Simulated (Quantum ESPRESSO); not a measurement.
# NbC (Niobocarbide) under changes of volume

One of the cells (11.158 Å³/atom); the others are scaled copies at fixed shape and fractional positions:

```xyz
2
Lattice="0.0000 2.2346 2.2346 2.2346 0.0000 2.2346 2.2346 2.2346 0.0000" Properties=species:S:1:pos:R:3 pbc="T T T"
Nb    0.0000    0.0000    0.0000
C     2.2346    2.2346    2.2346
```

| Quantity | Value |
| --- | --- |
| Program | Quantum ESPRESSO 7.5 |
| Functional | rev-vdW-DF2 |
| Potentials or basis | PseudoDojo 0.4.1 SR PBE standard |
| Cutoff | 1116 eV |
| Density cutoff | 4463 eV |
| k mesh | 10 × 10 × 10 |
| Occupations | fermi-dirac, width 0.05 eV |
| Spin | no spin polarisation |

| volume (Å³/atom) | energy over the lowest point (meV/atom) | pressure (GPa) |
| --- | --- | --- |
| 10.488 | 49.43 | 23.3 |
| 10.711 | ? | ? |
| 10.934 | 6.46 | 7.9 |
| 11.158 | 0.00 | 1.3 |
| 11.381 | 2.23 | -4.6 |
| 11.604 | 12.32 | -9.9 |
| 11.827 | 29.45 | -14.8 |

Problem. What does the run at 10.711 Å³/atom give?

Solution. Energy over the lowest point 22.58 meV/atom; pressure 15.2 GPa.

Worked out: A Birch-Murnaghan fit of order 3 (a polynomial in V^(-2/3)) to the other rows has its minimum at 11.21 Å³/atom with B0 = V·E''(V) = 306 GPa and B' = 4.2. It gives 22.59 meV/atom at 10.711 Å³/atom, against the run's 22.58, and -dE/dV = 15.3 GPa, against 15.2.

Energies are extrapolated to zero smearing.

Caveats: the potentials were made for another functional, which shifts forces and pressure.

Run times: 7 timed runs behind this (rev-vdW-DF2 single point; inputs of 2 atoms) needed 84 to 93 s of wall time each (median 88 s), on one thread of Arm Neoverse V1. Launch command: `OMP_NUM_THREADS=1 pw.x -in pw.in > pw.out`. The hosts were shared with other jobs, which can slow a run.
